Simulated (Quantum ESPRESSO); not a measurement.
# PtRh (R-3m) in Quantum ESPRESSO: equation of state

How stiff is PtRh in PBE, and what volume does it want? The cell is scaled to several volumes.

All numbers are computed with Quantum ESPRESSO 7.5; they aren't measurements. Logs are shortened: lines on timing, memory, paths and dates and some standing lists are left out, and cuts for length are marked.

### 1 Starting point

It takes space group R-3m (No. 166, trigonal). The conventional cell has a = 2.741 Å, b = 2.741 Å, c = 13.429 Å, α = 90.00°, β = 90.00°, γ = 120.00°. Around Pt (site symmetry -3m) lie 6 Pt at 2.74 Å and 6 Rh at 2.74 Å. Rh (site symmetry -3m) has 6 Rh at 2.74 Å and 6 Pt at 2.74 Å as nearest neighbours.

The cell comes from a database or a generator and needn't be the stable form of this composition.

### 2 Single point, PBE, 13.68 Å³/atom

pw.in reads:

```
&CONTROL
  calculation = 'scf'
  prefix = 'pwscf'
  outdir = './tmp'
  pseudo_dir = './pseudo'
  tprnfor = .true.
  tstress = .true.
  disk_io = 'nowf'
/
&SYSTEM
  ibrav = 0
  nat = 2
  ntyp = 2
  ecutwfc = 60
  ecutrho = 440
  nbnd = 24
  occupations = 'smearing'
  smearing = 'fd'
  degauss = 0.00367493
/
&ELECTRONS
  conv_thr = 4d-10
  electron_maxstep = 120
  mixing_beta = 0.5
/
ATOMIC_SPECIES
Pt   195.0840 pt_pbe_v1.4.uspp.F.UPF
Rh   102.9055 Rh_ONCV_PBE-1.0.oncvpsp.upf
CELL_PARAMETERS angstrom
   1.3422883049    0.7749705142    4.3848625432
  -1.3422883049    0.7749705142    4.3848625432
   0.0000000000   -1.5499410283    4.3848625432
ATOMIC_POSITIONS crystal
Pt     0.0000000000    0.0000000000    0.0000000000
Rh     0.5000000000    0.5000000000    0.5000000000
K_POINTS automatic
11 11 11 0 0 0
```

Potentials or basis: SSSP 1.3 efficiency PBE.

Launch:

```console
OMP_NUM_THREADS=1 mpirun -n 2 pw.x -nk 2 -in pw.in > pw.out
```

pw.out:

```text
This program is part of the open-source Quantum ESPRESSO suite
     for quantum simulation of materials; please cite
[... 6 lines left out ...]
     using ibrav=0 with symmetry is DISCOURAGED, use correct ibrav instead

     K-points division:     npool     =       2
     Subspace diagonalization in iterative solution of the eigenvalue problem:
     a serial algorithm will be used

     G-vector sticks info
     --------------------
     sticks:   dense  smooth     PW     G-vecs:    dense   smooth      PW
     Sum        1489     813    279                28729    11627    2309

     Using Slab Decomposition

     bravais-lattice index     =            0
     lattice parameter (alat)  =       8.7886  a.u.
     unit-cell volume          =     184.6864 (a.u.)^3
     number of atoms/cell      =            2
     number of atomic types    =            2
     number of electrons       =        33.00
     number of Kohn-Sham states=           24
     kinetic-energy cutoff     =      60.0000  Ry
     charge density cutoff     =     440.0000  Ry
     scf convergence threshold =      4.0E-10
     mixing beta               =       0.5000
     number of iterations used =            8  plain     mixing
     Exchange-correlation= PBE
                           (   1   4   3   4   0   0   0)

     celldm(1)=   8.788616  celldm(2)=   0.000000  celldm(3)=   0.000000
     celldm(4)=   0.000000  celldm(5)=   0.000000  celldm(6)=   0.000000

     crystal axes: (cart. coord. in units of alat)
               a(1) = (   0.288619   0.166634   0.942832 )
               a(2) = (  -0.288619   0.166634   0.942832 )
               a(3) = (   0.000000  -0.333268   0.942832 )

     reciprocal axes: (cart. coord. in units 2 pi/alat)
               b(1) = (  1.732391  1.000196  0.353545 )
               b(2) = ( -1.732391  1.000196  0.353545 )
               b(3) = (  0.000000 -2.000392  0.353545 )

     PseudoPot. # 1 for Pt read from file:
     pt_pbe_v1.4.uspp.F.UPF
     Pseudo is Ultrasoft + core correction, Zval = 16.0
     Generated by new atomic code, or converted to UPF format
     Using radial grid of  985 points,  6 beta functions with:
                l(1) =   0
                l(2) =   0
                l(3) =   1
                l(4) =   1
                l(5) =   2
                l(6) =   2
     Q(r) pseudized with  8 coefficients,  rinner =    1.300   1.300   1.300
                                                       1.300   1.300

     PseudoPot. # 2 for Rh read from file:
     Rh_ONCV_PBE-1.0.oncvpsp.upf
     Pseudo is Norm-conserving, Zval = 17.0
     Generated using ONCVPSP code by D. R. Hamann
     Using radial grid of 1442 points,  6 beta functions with:
                l(1) =   0
                l(2) =   0
                l(3) =   1
                l(4) =   1
                l(5) =   2
                l(6) =   2

     atomic species   valence    mass     pseudopotential
     Pt               16.00   195.08400     Pt( 1.00)
     Rh               17.00   102.90550     Rh( 1.00)

     12 Sym. Ops., with inversion, found

   Cartesian axes

     site n.     atom                  positions (alat units)
         1        Pt     tau(   1) = (   0.0000000   0.0000000   0.0000000  )
         2        Rh     tau(   2) = (   0.0000000   0.0000000   1.4142482  )

     number of k points=   146  Fermi-Dirac smearing, width (Ry)=  0.0037

     Number of k-points >= 100: set verbosity='high' to print them.

     Dense  grid:    28729 G-vectors     FFT dimensions: (  60,  60,  60)

     Smooth grid:    11627 G-vectors     FFT dimensions: (  45,  45,  45)

     Initial potential from superposition of free atoms

     starting charge      32.4996, renormalised to      33.0000

     negative rho (up, down):  1.855E-01 0.000E+00
     Starting wfcs are   22 randomized atomic wfcs +    2 random wfcs

     Self-consistent Calculation

     iteration #  1     ecut=    60.00 Ry     beta= 0.50
     Davidson diagonalization with overlap
     ethr =  1.00E-02,  avg # of iterations =  4.3

     negative rho (up, down):  1.713E-01 0.000E+00

     total energy              =    -426.01690879 Ry
     estimated scf accuracy    <       2.90910022 Ry

     iteration #  2     ecut=    60.00 Ry     beta= 0.50
     Davidson diagonalization with overlap
     ethr =  8.82E-03,  avg # of iterations =  2.1

     negative rho (up, down):  1.748E-01 0.000E+00

     total energy              =    -426.50311149 Ry
     estimated scf accuracy    <      12.30872385 Ry

     iteration #  3     ecut=    60.00 Ry     beta= 0.50
     Davidson diagonalization with overlap
     ethr =  8.82E-03,  avg # of iterations =  2.0

     negative rho (up, down):  1.760E-01 0.000E+00

     total energy              =    -427.55244256 Ry
     estimated scf accuracy    <       0.35417066 Ry

     iteration #  4     ecut=    60.00 Ry     beta= 0.50
     Davidson diagonalization with overlap
     ethr =  1.07E-03,  avg # of iterations =  2.0

     negative rho (up, down):  1.751E-01 0.000E+00

     total energy              =    -427.60361822 Ry
     estimated scf accuracy    <       0.09167852 Ry

     iteration #  5     ecut=    60.00 Ry     beta= 0.50
     Davidson diagonalization with overlap
     ethr =  2.78E-04,  avg # of iterations =  1.1

     negative rho (up, down):  1.751E-01 0.000E+00

     total energy              =    -427.61179410 Ry
     estimated scf accuracy    <       0.00180423 Ry

     iteration #  6     ecut=    60.00 Ry     beta= 0.50
     Davidson diagonalization with overlap
     ethr =  5.47E-06,  avg # of iterations =  4.2

     negative rho (up, down):  1.751E-01 0.000E+00

     total energy              =    -427.61202182 Ry
     estimated scf accuracy    <       0.00028449 Ry

     iteration #  7     ecut=    60.00 Ry     beta= 0.50
     Davidson diagonalization with overlap
     ethr =  8.62E-07,  avg # of iterations =  1.1

     negative rho (up, down):  1.752E-01 0.000E+00

     total energy              =    -427.61202244 Ry
     estimated scf accuracy    <       0.00003679 Ry

     iteration #  8     ecut=    60.00 Ry     beta= 0.50
     Davidson diagonalization with overlap
     ethr =  1.11E-07,  avg # of iterations =  1.3

     negative rho (up, down):  1.752E-01 0.000E+00

     total energy              =    -427.61202748 Ry
     estimated scf accuracy    <       0.00000258 Ry

     iteration #  9     ecut=    60.00 Ry     beta= 0.50
     Davidson diagonalization with overlap
     ethr =  7.82E-09,  avg # of iterations =  2.0

     negative rho (up, down):  1.752E-01 0.000E+00

     total energy              =    -427.61202757 Ry
     estimated scf accuracy    <       0.00000039 Ry

     iteration # 10     ecut=    60.00 Ry     beta= 0.50
     Davidson diagonalization with overlap
     ethr =  1.18E-09,  avg # of iterations =  1.8

     negative rho (up, down):  1.752E-01 0.000E+00

     total energy              =    -427.61202762 Ry
     estimated scf accuracy    <       0.00000024 Ry

     iteration # 11     ecut=    60.00 Ry     beta= 0.50
     Davidson diagonalization with overlap
     ethr =  7.37E-10,  avg # of iterations =  1.1

     negative rho (up, down):  1.752E-01 0.000E+00

     total energy              =    -427.61202765 Ry
     estimated scf accuracy    <       0.00000004 Ry

     iteration # 12     ecut=    60.00 Ry     beta= 0.50
     Davidson diagonalization with overlap
     ethr =  1.14E-10,  avg # of iterations =  1.4

     negative rho (up, down):  1.752E-01 0.000E+00

     End of self-consistent calculation

     Number of k-points >= 100: set verbosity='high' to print the bands.

     the Fermi energy is    24.5713 ev

!    total energy              =    -427.61202765 Ry
     estimated scf accuracy    <          2.0E-10 Ry
     smearing contrib. (-TS)   =      -0.00228646 Ry
     internal energy E=F+TS    =    -427.60974119 Ry

     The total energy is F=E-TS. E is the sum of the following terms:
     one-electron contribution =     -57.11479366 Ry
     hartree contribution      =      56.59336578 Ry
     xc contribution           =     -79.02803360 Ry
     ewald contribution        =    -348.06027971 Ry

     convergence has been achieved in  12 iterations

     negative rho (up, down):  1.752E-01 0.000E+00

     Forces acting on atoms (cartesian axes, Ry/au):

     atom    1 type  1   force =    -0.00000000   -0.00000000    0.00000000
     atom    2 type  2   force =     0.00000000    0.00000000   -0.00000000

     Total force =     0.000000     Total SCF correction =     0.000000

     Computing stress (Cartesian axis) and pressure

     negative rho (up, down):  1.752E-01 0.000E+00
          total   stress  (Ry/bohr**3)                   (kbar)     P=      247.96
   0.00169205  -0.00000000  -0.00000000          248.91       -0.00       -0.00
  -0.00000000   0.00169205  -0.00000000           -0.00      248.91       -0.00
   0.00000000  -0.00000000   0.00167278            0.00       -0.00      246.07

=------------------------------------------------------------------------------=
   JOB DONE.
=------------------------------------------------------------------------------=
```

Run time: 1.9 min. Hardware: 2 MPI ranks of Arm Neoverse V1, shared host; peak memory 0.3 GiB.

Results:

```
Free energy            : -5817.9580 eV
Pressure               : 24.8 GPa
Band gap on the k mesh : none (metal or under the smearing width)
```

### 3 Single point, PBE, 13.97 Å³/atom

Changes to pw.in since step 2:

```diff
@@ -29,5 +29,5 @@
 CELL_PARAMETERS angstrom
-   1.3422883049    0.7749705142    4.3848625432
-  -1.3422883049    0.7749705142    4.3848625432
-   0.0000000000   -1.5499410283    4.3848625432
+   1.3517413509    0.7804282328    4.4157428743
+  -1.3517413509    0.7804282328    4.4157428743
+   0.0000000000   -1.5608564656    4.4157428743
 ATOMIC_POSITIONS crystal
```

Potentials or basis: SSSP 1.3 efficiency PBE.

Launch:

```console
OMP_NUM_THREADS=1 mpirun -n 2 pw.x -nk 2 -in pw.in > pw.out
```

Run time: 2 min. Hardware: 2 MPI ranks of Arm Neoverse V1, shared host; peak memory 0.3 GiB.

The run converged. Its results:

- Free energy: -5818.0361 eV
- Pressure: 17.2 GPa
- Band gap on the k mesh: none (metal or under the smearing width)

### 4 Single point, PBE, 14.27 Å³/atom

Changes to pw.in since step 3:

```diff
@@ -29,5 +29,5 @@
 CELL_PARAMETERS angstrom
-   1.3517413509    0.7804282328    4.4157428743
-  -1.3517413509    0.7804282328    4.4157428743
-   0.0000000000   -1.5608564656    4.4157428743
+   1.3610639997    0.7858106666    4.4461972358
+  -1.3610639997    0.7858106666    4.4461972358
+   0.0000000000   -1.5716213331    4.4461972358
 ATOMIC_POSITIONS crystal
```

Launch:

```console
OMP_NUM_THREADS=1 mpirun -n 2 pw.x -nk 2 -in pw.in > pw.out
```

Wall time 2.1 min (2 MPI ranks of Arm Neoverse V1, shared host); peak memory 0.3 GiB.

The run converged. Its results:

| Quantity | Value |
| --- | --- |
| Free energy | -5818.0884 eV |
| Pressure | 10.5 GPa |
| Band gap on the k mesh | none (metal or under the smearing width) |

### 5 Single point, PBE, 14.56 Å³/atom

Changes to pw.in since step 4:

```diff
@@ -29,5 +29,5 @@
 CELL_PARAMETERS angstrom
-   1.3610639997    0.7858106666    4.4461972358
-  -1.3610639997    0.7858106666    4.4461972358
-   0.0000000000   -1.5716213331    4.4461972358
+   1.3702606570    0.7911203592    4.4762400203
+  -1.3702606570    0.7911203592    4.4762400203
+   0.0000000000   -1.5822407183    4.4762400203
 ATOMIC_POSITIONS crystal
```

Launch:

```console
OMP_NUM_THREADS=1 mpirun -n 2 pw.x -nk 2 -in pw.in > pw.out
```

Wall time 2.2 min (2 MPI ranks of Arm Neoverse V1, shared host); peak memory 0.3 GiB.

The run converged. Its results:

```
Free energy            : -5818.1176 eV
Pressure               : 4.6 GPa
Band gap on the k mesh : none (metal or under the smearing width)
```

### 6 Single point, PBE, 14.85 Å³/atom

Changes to pw.in since step 5:

```diff
@@ -29,5 +29,5 @@
 CELL_PARAMETERS angstrom
-   1.3702606570    0.7911203592    4.4762400203
-  -1.3702606570    0.7911203592    4.4762400203
-   0.0000000000   -1.5822407183    4.4762400203
+   1.3793354954    0.7963597196    4.5058848579
+  -1.3793354954    0.7963597196    4.5058848579
+   0.0000000000   -1.5927194390    4.5058848579
 ATOMIC_POSITIONS crystal
```

Potentials or basis: SSSP 1.3 efficiency PBE.

Launch:

```console
OMP_NUM_THREADS=1 mpirun -n 2 pw.x -nk 2 -in pw.in > pw.out
```

Wall time 2.3 min (2 MPI ranks of Arm Neoverse V1, shared host); peak memory 0.32 GiB.

It converged, with:

| Property | Result |
| --- | --- |
| Free energy | -5818.1264 eV |
| Pressure | -0.7 GPa |
| Band gap on the k mesh | none (metal or under the smearing width) |

### 7 Single point, PBE, 15.14 Å³/atom

Changes to pw.in since step 6:

```diff
@@ -29,5 +29,5 @@
 CELL_PARAMETERS angstrom
-   1.3793354954    0.7963597196    4.5058848579
-  -1.3793354954    0.7963597196    4.5058848579
-   0.0000000000   -1.5927194390    4.5058848579
+   1.3882924703    0.8015310315    4.5351446703
+  -1.3882924703    0.8015310315    4.5351446703
+   0.0000000000   -1.6030620629    4.5351446703
 ATOMIC_POSITIONS crystal
```

Launch:

```console
OMP_NUM_THREADS=1 mpirun -n 2 pw.x -nk 2 -in pw.in > pw.out
```

It took 2.3 min on 2 MPI ranks of Arm Neoverse V1, shared host; peak memory 0.32 GiB.

The run converged. Its results:

```
Free energy            : -5818.1173 eV
Pressure               : -5.3 GPa
Band gap on the k mesh : none (metal or under the smearing width)
```

### 8 Single point, PBE, 15.43 Å³/atom

Changes to pw.in since step 7:

```diff
@@ -29,5 +29,5 @@
 CELL_PARAMETERS angstrom
-   1.3882924703    0.8015310315    4.5351446703
-  -1.3882924703    0.8015310315    4.5351446703
-   0.0000000000   -1.6030620629    4.5351446703
+   1.3971353359    0.8066364623    4.5640317209
+  -1.3971353359    0.8066364623    4.5640317209
+   0.0000000000   -1.6132729245    4.5640317209
 ATOMIC_POSITIONS crystal
```

Launch:

```console
OMP_NUM_THREADS=1 mpirun -n 2 pw.x -nk 2 -in pw.in > pw.out
```

It took 2.3 min on 2 MPI ranks of Arm Neoverse V1, shared host; peak memory 0.32 GiB.

Results (log left out):

```yaml
Free_energy: -5818.0923 eV
Pressure: -9.4 GPa
Band_gap_on_the_k_mesh: none (metal or under the smearing width)
```

### 9 Equation of state, PBE

Potentials or basis: SSSP 1.3 efficiency PBE.

This step only gathers the single runs of the series.

Results:

* Equilibrium volume: 14.84 Å³/atom
* Bulk modulus at fixed shape and positions: 253 GPa
* Pressure derivative of the bulk modulus: 5.2

Energy against volume, from the lowest point:
| volume (Å³/atom) | energy (meV/atom) |
| --- | --- |
| 13.684 | 84.21 |
| 13.975 | 45.15 |
| 14.266 | 19.04 |
| 14.557 | 4.44 |
| 14.848 | 0.00 |
| 15.140 | 4.56 |
| 15.431 | 17.05 |

Caveat: the cell was scaled at fixed shape and fractional positions, which overstates the stiffness of a crystal with free parameters, most of all of layers and chains.
